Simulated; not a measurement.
Before relaxation, 1 SiH4 a cell, inverted, over a top Al site (Al, Fm-3m (No. 225), (1 1 1) face):

```
CELL_PARAMETERS angstrom
5.63242 0.00000 0.00000
-2.81621 4.87782 0.00000
0.00000 0.00000 24.58506
ATOMIC_POSITIONS crystal
Al 0.33333 0.16667 0.32540
Al 0.33333 0.66667 0.32540
Al 0.83333 0.16667 0.32540
Al 0.83333 0.66667 0.32540
Al 0.66667 0.33333 0.41893
Al 0.66667 0.83333 0.41893
Al 0.16667 0.33333 0.41893
Al 0.16667 0.83333 0.41893
Al 0.00000 0.50000 0.51246
Al 0.00000 0.00000 0.51246
Al 0.50000 0.50000 0.51246
Al 0.50000 0.00000 0.51246
H 0.94193 0.71271 0.69372
Si 0.94193 0.71271 0.63352
H 0.00000 0.50000 0.61293
H 0.67116 0.65465 0.61293
H 0.15465 0.98349 0.61293
```

All numbers below come from DFT PBE+D3(BJ), scalar-relativistic, plane waves, PAW. Plane waves to 420 eV, a k mesh through Γ of 4×4×1 on the computed 17-atom cell and Gaussian smearing (0.10 eV); no spin polarisation. A dipole correction removes the field between periodic images along c.

Atoms 1, 2, 3, 4 (counted from 1) are held. The cell is fixed. Force threshold 0.04 eV/Å.

Problem. Where does it end?

Solution. The energy falls by 0.190 eV in 14 steps, to:

```xyz
17
Lattice="5.6324 0.0000 0.0000 -2.8162 4.8778 0.0000 0.0000 0.0000 24.5851" Properties=species:S:1:pos:R:3 pbc="T T T"
Al    1.4081    0.8130    8.0000
Al    0.0000    3.2519    8.0000
Al    4.2243    0.8130    8.0000
Al    2.8162    3.2519    8.0000
Al    2.8175    1.6257   10.2956
Al    1.4092    4.0645   10.2958
Al    0.0012    1.6258   10.2937
Al   -1.4069    4.0648   10.2953
Al   -1.4044    2.4379   12.5898
Al    0.0023    0.0010   12.5902
Al    1.4095    2.4378   12.5917
Al    2.8187   -0.0004   12.5922
H    -2.7106    3.2631   17.6048
Si   -2.7411    3.2577   16.1083
H    -1.5834    2.4609   15.5920
H    -4.0219    2.6416   15.6386
H    -2.6451    4.6639   15.6081
```

The end is the local minimum or symmetric point that this start leads to. The slab is only 4.6 Å thick, so the energy isn't converged with thickness.

Cost: 1 run of about 7.5 core-minutes, on Arm Neoverse V1 (shared hosts).